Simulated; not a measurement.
## Phonon dispersion of MgSe

These are results of DFT PBE, scalar-relativistic, plane waves, PAW, not measurements. Settings: 420 eV plane-wave cutoff, Γ-centred 8×8×8 mesh, fixed occupations. No spin polarisation. Phonons by linear response, acoustic sum rule imposed.

Relaxed structure:
```
Mg Se
1.0
     0.00000    2.99750    2.99750
     2.99750    0.00000    2.99750
     2.99750    2.99750    0.00000
Mg Se
1 1
Direct
  0.00000 0.00000 0.00000
  0.75000 0.75000 0.75000
```

It was relaxed at this level from a Materials Project cell.

Force constants from linear response on a 4×4×4 q mesh.

(1) Is the structure dynamically stable on this mesh?

(2) Give the frequencies (cm⁻¹; i marks imaginary ones) at the irreducible q points, in fractions of the reciprocal vectors, the Γ row without the LO field.

Results:

(1) Yes, on this mesh: no mode is imaginary.

(2)
```tsv
q	star	frequencies
0.000 0.000 0.000	1	0 0 0 261 261 261
0.000 0.000 0.250	8	42 42 110 258 258 313
0.000 0.000 -0.500	4	56 56 162 257 257 294
0.000 0.250 0.250	6	63 63 110 254 254 318
0.000 0.250 -0.500	24	72 97 150 253 256 291
0.000 0.250 -0.250	12	61 97 138 255 259 290
0.000 -0.500 -0.500	3	81 81 164 250 250 308
0.250 -0.500 -0.250	6	98 104 154 252 259 276
```

Run time: the PBE phonon run behind this needed 4.8 min of wall time on one thread of AMD EPYC 9B14 (Zen 4), with a peak memory of 1.3 GiB. Launch command: `dft run input.yaml --threads 1 --pin off --max-ram 2560MiB --backend cpu --events-out ev --progress --plain --runs-dir out`. The host was shared, and the program was a development build.
